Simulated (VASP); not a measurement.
# HoAs (Fm-3m) in VASP: notebook, part 3 of 6

VASP 6.6.1. The steps go on from the part before.

### Step 22. Equation of state, PBE, collinear spin, ferromagnetic start, 24.72 Å³/atom

File INCAR:

```
SYSTEM = HoAs
PREC = Accurate
ENCUT = 400
EDIFF = 1E-6
ISMEAR = 0
SIGMA = 0.05
LREAL = .FALSE.
LASPH = .TRUE.
NELM = 100
ALGO = Normal
ISIF = 2
LWAVE = .FALSE.
LCHARG = .FALSE.
ISPIN = 2
MAGMOM = 4 0
LORBIT = 11
LMAXMIX = 6
GGA = PE
ADDGRID = .FALSE.
```

File KPOINTS:

```
Automatic mesh
0
G
  4 4 4
  0 0 0
```

File POSCAR:

```
HoAs
1.0
    0.0000000000      2.9130612634      2.9130612634
    2.9130612634      0.0000000000      2.9130612634
    2.9130612634      2.9130612634      0.0000000000
Ho As
1 1
Direct
    0.5000000000      0.5000000000      0.5000000000
    0.0000000000      0.0000000000      0.0000000000
```

Command:

```console
> cat potpaw_PBE.64/Ho/POTCAR potpaw_PBE.64/As/POTCAR > POTCAR
> mpirun -np 1 vasp_std > vasp.out
```

It took 39 s on 1 thread of Intel Xeon 6975P-C (Granite Rapids), shared host; peak memory 0.17 GiB.

The run converged, but some of its settings lie outside the range that counts as converged, so its numbers aren't taken as properties of the crystal.

Results:

| Item | Value |
| --- | --- |
| Free energy | -13.9678 eV |
| Pressure | 0.5 GPa |
| Band gap on the k mesh | none (metal or under the smearing width) |
| Net moment | 3.92 μB per cell |
| Site moments | Ho +3.72; As +0.04 μB |
| Valence electrons inside the program's atomic spheres | Ho 18.43; As 2.87 |

Caveat: the k mesh is coarse (spacing up to 0.47 Å⁻¹), so the values aren't converged; the cutoff is under 1.25 times the usual one of these potentials, so pressure, stress and relaxed cells hold a basis-set (Pulay) error; the magnetic or orbital state may not be the lowest; spin-orbit coupling is left out, which moves the levels of the heavy elements; without U or exact exchange the f levels are misplaced, which can close gaps and shift moments and volumes.

### Step 23. Equation of state, PBE, collinear spin, ferromagnetic start, 23.28 Å³/atom

INCAR, as its differences from that of step 22:

```diff
@@ -2,3 +2,3 @@
 PREC = Accurate
-ENCUT = 400
+ENCUT = 460
 EDIFF = 1E-6
```

KPOINTS is that of step 22.

File POSCAR:

```
HoAs
1.0
    0.0000000000      2.8553616442      2.8553616442
    2.8553616442      0.0000000000      2.8553616442
    2.8553616442      2.8553616442      0.0000000000
Ho As
1 1
Direct
    0.5000000000      0.5000000000      0.5000000000
    0.0000000000      0.0000000000      0.0000000000
```

Command:

```console
> cat potpaw_PBE.64/Ho/POTCAR potpaw_PBE.64/As/POTCAR > POTCAR
> mpirun -np 1 vasp_std > vasp.out
```

It took 45 s on 1 thread of Intel Xeon 6975P-C (Granite Rapids), shared host; peak memory 0.18 GiB.

These settings aren't checked as converged: the numbers below hold their error.

Results:

| Property | Result |
| --- | --- |
| Free energy | -13.9280 eV |
| Pressure | 4.9 GPa |
| Band gap on the k mesh | none (metal or under the smearing width) |
| Net moment | 3.99 μB per cell |
| Site moments | Ho +3.76; As +0.04 μB |
| Valence electrons inside the program's atomic spheres | Ho 18.47; As 2.91 |

Caveat: the k mesh is coarse (spacing up to 0.48 Å⁻¹), so the values aren't converged; the magnetic or orbital state may not be the lowest; spin-orbit coupling is left out, which moves the levels of the heavy elements; without U or exact exchange the f levels are misplaced, which can close gaps and shift moments and volumes.

### Step 24. Equation of state, PBE, collinear spin, ferromagnetic start, 24.72 Å³/atom

INCAR is that of step 23.

KPOINTS is that of step 23.

File POSCAR:

```
HoAs
1.0
    0.0000000000      2.9130612634      2.9130612634
    2.9130612634      0.0000000000      2.9130612634
    2.9130612634      2.9130612634      0.0000000000
Ho As
1 1
Direct
    0.5000000000      0.5000000000      0.5000000000
    0.0000000000      0.0000000000      0.0000000000
```

Potentials or basis: VASP PAW PBE potentials, release 64 (Ho, As).

Command:

```console
> cat potpaw_PBE.64/Ho/POTCAR potpaw_PBE.64/As/POTCAR > POTCAR
> mpirun -np 1 vasp_std > vasp.out
```

Wall time 42 s (1 thread of Intel Xeon 6975P-C (Granite Rapids), shared host); peak memory 0.19 GiB.

The run converged, but some of its settings lie outside the range that counts as converged, so its numbers aren't taken as properties of the crystal.

Results:

- Free energy: -13.9825 eV
- Pressure: 0.5 GPa
- Band gap on the k mesh: none (metal or under the smearing width)
- Net moment: 3.93 μB per cell
- Site moments: Ho +3.72; As +0.04 μB
- Valence electrons inside the program's atomic spheres: Ho 18.43; As 2.87

Caveat: the k mesh is coarse (spacing up to 0.47 Å⁻¹), so the values aren't converged; the magnetic or orbital state may not be the lowest; spin-orbit coupling is left out, which moves the levels of the heavy elements; without U or exact exchange the f levels are misplaced, which can close gaps and shift moments and volumes.

### Step 25. Equation of state, PBE, collinear spin, ferromagnetic start, 23.28 Å³/atom

INCAR, as its differences from that of step 24:

```diff
@@ -2,3 +2,3 @@
 PREC = Accurate
-ENCUT = 460
+ENCUT = 220
 EDIFF = 1E-6
```

File KPOINTS:

```
Automatic mesh
0
G
  6 6 6
  0 0 0
```

File POSCAR:

```
HoAs
1.0
    0.0000000000      2.8553616442      2.8553616442
    2.8553616442      0.0000000000      2.8553616442
    2.8553616442      2.8553616442      0.0000000000
Ho As
1 1
Direct
    0.5000000000      0.5000000000      0.5000000000
    0.0000000000      0.0000000000      0.0000000000
```

Command:

```console
> cat potpaw_PBE.64/Ho/POTCAR potpaw_PBE.64/As/POTCAR > POTCAR
> mpirun -np 1 vasp_std > vasp.out
```

Run time: 22 s. Hardware: 1 thread of Intel Xeon 6975P-C (Granite Rapids), shared host; peak memory 0.13 GiB.

The run converged, but a check on its numbers failed (symmetry, net force, bounds or a known fault of this set-up), so they aren't taken as properties of the crystal.

Caveat: the cutoff lies under the usual one of these potentials, so the numbers hold a large basis-set error; the magnetic or orbital state may not be the lowest; spin-orbit coupling is left out, which moves the levels of the heavy elements; without U or exact exchange the f levels are misplaced, which can close gaps and shift moments and volumes.

### Step 26. Equation of state, PBE, collinear spin, ferromagnetic start, 24.72 Å³/atom

INCAR is that of step 25.

KPOINTS is that of step 25.

File POSCAR:

```
HoAs
1.0
    0.0000000000      2.9130612634      2.9130612634
    2.9130612634      0.0000000000      2.9130612634
    2.9130612634      2.9130612634      0.0000000000
Ho As
1 1
Direct
    0.5000000000      0.5000000000      0.5000000000
    0.0000000000      0.0000000000      0.0000000000
```

Command:

```console
> cat potpaw_PBE.64/Ho/POTCAR potpaw_PBE.64/As/POTCAR > POTCAR
> mpirun -np 1 vasp_std > vasp.out
```

Run time: 22 s. Hardware: 1 thread of Intel Xeon 6975P-C (Granite Rapids), shared host; peak memory 0.13 GiB.

The run converged, but a check on its numbers failed (symmetry, net force, bounds or a known fault of this set-up), so they aren't taken as properties of the crystal.

Caveat: the cutoff lies under the usual one of these potentials, so the numbers hold a large basis-set error; the magnetic or orbital state may not be the lowest; spin-orbit coupling is left out, which moves the levels of the heavy elements; without U or exact exchange the f levels are misplaced, which can close gaps and shift moments and volumes.

### Step 27. Equation of state, PBE, collinear spin, ferromagnetic start, 23.28 Å³/atom

INCAR, as its differences from that of step 26:

```diff
@@ -2,3 +2,3 @@
 PREC = Accurate
-ENCUT = 220
+ENCUT = 520
 EDIFF = 1E-6
```

File KPOINTS:

```
Automatic mesh
0
G
  4 4 4
  0 0 0
```

File POSCAR:

```
HoAs
1.0
    0.0000000000      2.8553616442      2.8553616442
    2.8553616442      0.0000000000      2.8553616442
    2.8553616442      2.8553616442      0.0000000000
Ho As
1 1
Direct
    0.5000000000      0.5000000000      0.5000000000
    0.0000000000      0.0000000000      0.0000000000
```

Potentials or basis: VASP PAW PBE potentials, release 64 (Ho, As).

Command:

```console
> cat potpaw_PBE.64/Ho/POTCAR potpaw_PBE.64/As/POTCAR > POTCAR
> mpirun -np 1 vasp_std > vasp.out
```

Wall time 50 s (1 thread of Intel Xeon 6975P-C (Granite Rapids), shared host); peak memory 0.19 GiB.

These settings aren't checked as converged: the numbers below hold their error.

What came out:

- Free energy: -13.9307 eV
- Pressure: 5.1 GPa
- Band gap on the k mesh: none (metal or under the smearing width)
- Net moment: 3.99 μB per cell
- Site moments: Ho +3.76; As +0.04 μB
- Valence electrons inside the program's atomic spheres: Ho 18.47; As 2.91

Caveat: the k mesh is coarse (spacing up to 0.48 Å⁻¹), so the values aren't converged; the magnetic or orbital state may not be the lowest; spin-orbit coupling is left out, which moves the levels of the heavy elements; without U or exact exchange the f levels are misplaced, which can close gaps and shift moments and volumes.

### Step 28. Equation of state, PBE, collinear spin, ferromagnetic start, 24.72 Å³/atom

INCAR is that of step 27.

KPOINTS is that of step 27.

File POSCAR:

```
HoAs
1.0
    0.0000000000      2.9130612634      2.9130612634
    2.9130612634      0.0000000000      2.9130612634
    2.9130612634      2.9130612634      0.0000000000
Ho As
1 1
Direct
    0.5000000000      0.5000000000      0.5000000000
    0.0000000000      0.0000000000      0.0000000000
```

Command:

```console
> cat potpaw_PBE.64/Ho/POTCAR potpaw_PBE.64/As/POTCAR > POTCAR
> mpirun -np 1 vasp_std > vasp.out
```

It took 32 s on 1 thread of Intel Xeon 6975P-C (Granite Rapids), shared host; peak memory 0.2 GiB.

These settings aren't checked as converged: the numbers below hold their error.

Results:

```
Free energy                                           : -13.9858 eV
Pressure                                              : 1.5 GPa
Band gap on the k mesh                                : none (metal or under the smearing width)
Net moment                                            : 3.93 μB per cell
Site moments                                          : Ho +3.71; As +0.04 μB
Valence electrons inside the program's atomic spheres : Ho 18.44; As 2.87
```

Caveat: the k mesh is coarse (spacing up to 0.47 Å⁻¹), so the values aren't converged; the magnetic or orbital state may not be the lowest; spin-orbit coupling is left out, which moves the levels of the heavy elements; without U or exact exchange the f levels are misplaced, which can close gaps and shift moments and volumes.

### Step 29. Equation of state, PBE, collinear spin, ferromagnetic start, 23.28 Å³/atom

INCAR, as its differences from that of step 28:

```diff
@@ -2,3 +2,3 @@
 PREC = Accurate
-ENCUT = 520
+ENCUT = 340
 EDIFF = 1E-6
```

File KPOINTS:

```
Automatic mesh
0
G
  5 5 5
  0 0 0
```

File POSCAR:

```
HoAs
1.0
    0.0000000000      2.8553616442      2.8553616442
    2.8553616442      0.0000000000      2.8553616442
    2.8553616442      2.8553616442      0.0000000000
Ho As
1 1
Direct
    0.5000000000      0.5000000000      0.5000000000
    0.0000000000      0.0000000000      0.0000000000
```

Command:

```console
> cat potpaw_PBE.64/Ho/POTCAR potpaw_PBE.64/As/POTCAR > POTCAR
> mpirun -np 1 vasp_std > vasp.out
```

Wall time 42 s (1 thread of Intel Xeon 6975P-C (Granite Rapids), shared host); peak memory 0.14 GiB.

The run converged, but a check on its numbers failed (symmetry, net force, bounds or a known fault of this set-up), so they aren't taken as properties of the crystal.

Caveat: the k mesh is coarse (spacing up to 0.38 Å⁻¹), so the values aren't converged; the cutoff lies under the usual one of these potentials, so the numbers hold a large basis-set error; the magnetic or orbital state may not be the lowest; spin-orbit coupling is left out, which moves the levels of the heavy elements; without U or exact exchange the f levels are misplaced, which can close gaps and shift moments and volumes.

### Step 30. Equation of state, PBE, collinear spin, ferromagnetic start, 24.72 Å³/atom

INCAR is that of step 29.

KPOINTS is that of step 29.

File POSCAR:

```
HoAs
1.0
    0.0000000000      2.9130612634      2.9130612634
    2.9130612634      0.0000000000      2.9130612634
    2.9130612634      2.9130612634      0.0000000000
Ho As
1 1
Direct
    0.5000000000      0.5000000000      0.5000000000
    0.0000000000      0.0000000000      0.0000000000
```

Potentials or basis: VASP PAW PBE potentials, release 64 (Ho, As).

Command:

```console
> cat potpaw_PBE.64/Ho/POTCAR potpaw_PBE.64/As/POTCAR > POTCAR
> mpirun -np 1 vasp_std > vasp.out
```

It took 45 s on 1 thread of Intel Xeon 6975P-C (Granite Rapids), shared host; peak memory 0.17 GiB.

The run converged, but a check on its numbers failed (symmetry, net force, bounds or a known fault of this set-up), so they aren't taken as properties of the crystal.

Caveat: the k mesh is coarse (spacing up to 0.37 Å⁻¹), so the values aren't converged; the cutoff lies under the usual one of these potentials, so the numbers hold a large basis-set error; the magnetic or orbital state may not be the lowest; spin-orbit coupling is left out, which moves the levels of the heavy elements; without U or exact exchange the f levels are misplaced, which can close gaps and shift moments and volumes.

### Step 31. Equation of state, PBE, collinear spin, ferromagnetic start, 23.28 Å³/atom

INCAR, as its differences from that of step 30:

```diff
@@ -2,3 +2,3 @@
 PREC = Accurate
-ENCUT = 340
+ENCUT = 400
 EDIFF = 1E-6
```

KPOINTS is that of step 30.

File POSCAR:

```
HoAs
1.0
    0.0000000000      2.8553616442      2.8553616442
    2.8553616442      0.0000000000      2.8553616442
    2.8553616442      2.8553616442      0.0000000000
Ho As
1 1
Direct
    0.5000000000      0.5000000000      0.5000000000
    0.0000000000      0.0000000000      0.0000000000
```

Command:

```console
> cat potpaw_PBE.64/Ho/POTCAR potpaw_PBE.64/As/POTCAR > POTCAR
> mpirun -np 1 vasp_std > vasp.out
```

Run time: 51 s. Hardware: 1 thread of Intel Xeon 6975P-C (Granite Rapids), shared host; peak memory 0.17 GiB.

The run converged, but some of its settings lie outside the range that counts as converged, so its numbers aren't taken as properties of the crystal.

Results:

```
Free energy                                           : -13.9311 eV
Pressure                                              : 4.6 GPa
Band gap on the k mesh                                : none (metal or under the smearing width)
Net moment                                            : 3.93 μB per cell
Site moments                                          : Ho +3.75; As +0.01 μB
Valence electrons inside the program's atomic spheres : Ho 18.47; As 2.90
```

Caveat: the k mesh is coarse (spacing up to 0.38 Å⁻¹), so the values aren't converged; the cutoff is under 1.25 times the usual one of these potentials, so pressure, stress and relaxed cells hold a basis-set (Pulay) error; the magnetic or orbital state may not be the lowest; spin-orbit coupling is left out, which moves the levels of the heavy elements; without U or exact exchange the f levels are misplaced, which can close gaps and shift moments and volumes.

### Step 32. Equation of state, PBE, collinear spin, ferromagnetic start, 24.72 Å³/atom

INCAR is that of step 31.

KPOINTS is that of step 31.

File POSCAR:

```
HoAs
1.0
    0.0000000000      2.9130612634      2.9130612634
    2.9130612634      0.0000000000      2.9130612634
    2.9130612634      2.9130612634      0.0000000000
Ho As
1 1
Direct
    0.5000000000      0.5000000000      0.5000000000
    0.0000000000      0.0000000000      0.0000000000
```

Command:

```console
> cat potpaw_PBE.64/Ho/POTCAR potpaw_PBE.64/As/POTCAR > POTCAR
> mpirun -np 1 vasp_std > vasp.out
```

It took 71 s on 1 thread of Intel Xeon 6975P-C (Granite Rapids), shared host; peak memory 0.17 GiB.

The run converged, but some of its settings lie outside the range that counts as converged, so its numbers aren't taken as properties of the crystal.

Results:

```
Free energy                                           : -13.9859 eV
Pressure                                              : 0.3 GPa
Band gap on the k mesh                                : none (metal or under the smearing width)
Net moment                                            : 3.88 μB per cell
Site moments                                          : Ho +3.71; As +0.02 μB
Valence electrons inside the program's atomic spheres : Ho 18.43; As 2.87
```

Caveat: the k mesh is coarse (spacing up to 0.37 Å⁻¹), so the values aren't converged; the cutoff is under 1.25 times the usual one of these potentials, so pressure, stress and relaxed cells hold a basis-set (Pulay) error; the magnetic or orbital state may not be the lowest; spin-orbit coupling is left out, which moves the levels of the heavy elements; without U or exact exchange the f levels are misplaced, which can close gaps and shift moments and volumes.

### Step 33. Equation of state, PBE, collinear spin, ferromagnetic start, 23.28 Å³/atom

INCAR, as its differences from that of step 32:

```diff
@@ -2,3 +2,3 @@
 PREC = Accurate
-ENCUT = 400
+ENCUT = 650
 EDIFF = 1E-6
```

File KPOINTS:

```
Automatic mesh
0
G
  4 4 4
  0 0 0
```

File POSCAR:

```
HoAs
1.0
    0.0000000000      2.8553616442      2.8553616442
    2.8553616442      0.0000000000      2.8553616442
    2.8553616442      2.8553616442      0.0000000000
Ho As
1 1
Direct
    0.5000000000      0.5000000000      0.5000000000
    0.0000000000      0.0000000000      0.0000000000
```

Potentials or basis: VASP PAW PBE potentials, release 64 (Ho, As).

Command:

```console
> cat potpaw_PBE.64/Ho/POTCAR potpaw_PBE.64/As/POTCAR > POTCAR
> mpirun -np 1 vasp_std > vasp.out
```

Wall time 2 min (1 thread of Intel Xeon 6975P-C (Granite Rapids), shared host); peak memory 0.26 GiB.

The run converged, but some of its settings lie outside the range that counts as converged, so its numbers aren't taken as properties of the crystal.

Results:

* Free energy: -13.9337 eV
* Pressure: 5.3 GPa
* Band gap on the k mesh: none (metal or under the smearing width)
* Net moment: 3.99 μB per cell
* Site moments: Ho +3.76; As +0.04 μB
* Valence electrons inside the program's atomic spheres: Ho 18.47; As 2.91

Caveat: the k mesh is coarse (spacing up to 0.48 Å⁻¹), so the values aren't converged; the magnetic or orbital state may not be the lowest; spin-orbit coupling is left out, which moves the levels of the heavy elements; without U or exact exchange the f levels are misplaced, which can close gaps and shift moments and volumes.

### Step 34. Equation of state, PBE, collinear spin, ferromagnetic start, 24.72 Å³/atom

INCAR is that of step 33.

KPOINTS is that of step 33.

File POSCAR:

```
HoAs
1.0
    0.0000000000      2.9130612634      2.9130612634
    2.9130612634      0.0000000000      2.9130612634
    2.9130612634      2.9130612634      0.0000000000
Ho As
1 1
Direct
    0.5000000000      0.5000000000      0.5000000000
    0.0000000000      0.0000000000      0.0000000000
```

Command:

```console
> cat potpaw_PBE.64/Ho/POTCAR potpaw_PBE.64/As/POTCAR > POTCAR
> mpirun -np 1 vasp_std > vasp.out
```

Run time: 94 s. Hardware: 1 thread of Intel Xeon 6975P-C (Granite Rapids), shared host; peak memory 0.26 GiB.

These settings aren't checked as converged: the numbers below hold their error.

What came out:

- Free energy: -13.9886 eV
- Pressure: 1.0 GPa
- Band gap on the k mesh: none (metal or under the smearing width)
- Net moment: 3.92 μB per cell
- Site moments: Ho +3.72; As +0.04 μB
- Valence electrons inside the program's atomic spheres: Ho 18.44; As 2.87

Caveat: the k mesh is coarse (spacing up to 0.47 Å⁻¹), so the values aren't converged; the magnetic or orbital state may not be the lowest; spin-orbit coupling is left out, which moves the levels of the heavy elements; without U or exact exchange the f levels are misplaced, which can close gaps and shift moments and volumes.

### Step 35. Equation of state, PBE, collinear spin, ferromagnetic start, 23.28 Å³/atom

INCAR, as its differences from that of step 34:

```diff
@@ -2,3 +2,3 @@
 PREC = Accurate
-ENCUT = 650
+ENCUT = 220
 EDIFF = 1E-6
```

File KPOINTS:

```
Automatic mesh
0
G
  7 7 7
  0 0 0
```

File POSCAR:

```
HoAs
1.0
    0.0000000000      2.8553616442      2.8553616442
    2.8553616442      0.0000000000      2.8553616442
    2.8553616442      2.8553616442      0.0000000000
Ho As
1 1
Direct
    0.5000000000      0.5000000000      0.5000000000
    0.0000000000      0.0000000000      0.0000000000
```

Command:

```console
> cat potpaw_PBE.64/Ho/POTCAR potpaw_PBE.64/As/POTCAR > POTCAR
> mpirun -np 1 vasp_std > vasp.out
```

It took 34 s on 1 thread of Intel Xeon 6975P-C (Granite Rapids), shared host; peak memory 0.12 GiB.

The run converged, but a check on its numbers failed (symmetry, net force, bounds or a known fault of this set-up), so they aren't taken as properties of the crystal.

Caveat: the cutoff lies under the usual one of these potentials, so the numbers hold a large basis-set error; the magnetic or orbital state may not be the lowest; spin-orbit coupling is left out, which moves the levels of the heavy elements; without U or exact exchange the f levels are misplaced, which can close gaps and shift moments and volumes.

(Continued in part 4 of 6.)
